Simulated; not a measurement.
**NiO₂: frozen-core PAW against all-electron methods**

```
Ni O
1.0
     2.79878    0.00000    0.00000
    -1.39939    2.42382    0.00000
     0.00000    0.00000    4.61827
Ni O
1 2
Direct
  0.00000 0.00000 0.50000
  0.66667 0.33333 0.70604
  0.33333 0.66667 0.29396
```

Atoms are numbered in the order listed.

The conventional cell has a = 2.799 Å, b = 2.799 Å, c = 4.618 Å, α = 90.00°, β = 90.00°, γ = 120.00°. Ni (atom 1) is surrounded by 6 O at 1.88 Å. O (atom 2) has 3 Ni at 1.88 Å as nearest neighbours.

Structure from Materials Project entry mp-510753 (possibly hypothetical), not relaxed further.

Methods: DFT, PBE, PAW with the program's default frozen-core files, scalar-relativistic; DFT, PBE, all-electron LAPW, scalar-relativistic.

For PAW: a Γ-centred 11×11×6 k mesh, Fermi–Dirac smearing of 0.02 eV, cutoff 420 eV, no spin polarisation. LAPW targets a basis error of 1 meV/atom. The runs share mesh, smearing and spin set-up. Plane-wave (PAW) pressures include the program's estimate of the Pulay term.

Stress and pressure are positive in compression.

Levels count from the top of the valence band.

PAW results:

```
                      quantity     PAW
                pressure (GPa)    2.86
               stress xx (GPa)    3.62
               stress zz (GPa)    1.34
         force on O2, z (eV/Å)  -0.042
                 band gap (eV)   0.949
highest filled level at L (eV)  -1.100
  lowest empty level at L (eV)   1.610
highest filled level at K (eV)  -0.739
  lowest empty level at K (eV)   1.358
```

(1) What does full-potential LAPW give for the same quantities?

Answers

(1) 
```tsv
quantity	LAPW
pressure (GPa)	2.87
stress xx (GPa)	3.64
stress zz (GPa)	1.34
force on O2, z (eV/Å)	-0.044
band gap (eV)	0.959
highest filled level at L (eV)	-1.093
lowest empty level at L (eV)	1.623
highest filled level at K (eV)	-0.731
lowest empty level at K (eV)	1.366
```

Run times: of two timed runs behind this (inputs of 3 atoms), the shorter took 32 s of wall time and the longer 49 s, on one thread (processor not recorded). Launch command: `dft run input.yaml --threads 1 --pin off --max-ram 4096MiB --backend cpu --events-out ev --progress --plain --runs-dir out`. The program was a development build.
